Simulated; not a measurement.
Here is a calculation.

The input input.yaml:

```yaml
crystal:
  lattice:
    - [1.8106431155, 1.0453752901, 6.5256413526]
    - [-1.8106431155, 1.0453752901, 6.5256413526]
    - [0.0, -2.0907505803, 6.5256413526]
  atoms:
    - { symbol: Cl, position: [0.5, 0.5, 0.5] }
    - { symbol: "N", position: [0.0, 0.0, 0.0] }
    - { symbol: Li, position: [0.34445453, 0.34445453, 0.34445453] }
    - { symbol: Li, position: [0.65554547, 0.65554547, 0.65554547] }
    - { symbol: Li, position: [0.0974799, 0.0974799, 0.0974799] }
    - { symbol: Li, position: [0.9025201, 0.9025201, 0.9025201] }
hamiltonian:
  xc: pbe
  pseudopotentials: { kind: paw }
kpoints:
  mp_grid: { grid: [9, 9, 9] }
scf:
  occupations: { method: fermi_dirac, width: 0.05 }
output:
  forces: true
  stress: true
  eigenvalues: true
  write_density: true
  write_potential: true
  elf: true
  volumetric_format: npy
```

Potentials or basis: built-in PAW.

Launch:

```console
$ dft run input.yaml --threads 2 --pin off --max-ram 5120MiB --backend cpu --events-out ev --progress --plain --runs-dir out
```

**Question.** Predict the largest force.

**Answer.** 0.078 eV/Å.

**Question.** What does it give for the band gap on the k mesh?

**Answer.** 1.93 eV, indirect (least direct gap 2.01 eV).

Forces in eV/Å, atoms in the order of the input:
```
Cl   0.000  0.000  0.000
N    0.000  0.000  0.000
Li   0.000  0.000  0.013
Li   0.000  0.000 -0.013
Li   0.000  0.000 -0.078
Li   0.000  0.000  0.078
```

Caveat: odd divisions of the mesh miss points on the zone boundary, where band edges often lie, so the gap on the mesh can be too wide. PBE gaps usually lie below the measured ones, often by a third to a half.

Cost: a run of the PBE single point behind this (6 atoms in its input) took 3.7 s (wall time) on 2 threads of Arm Neoverse V2, with a peak memory of 0.39 GiB. The host was shared, so the time is rough. The program was a development build.
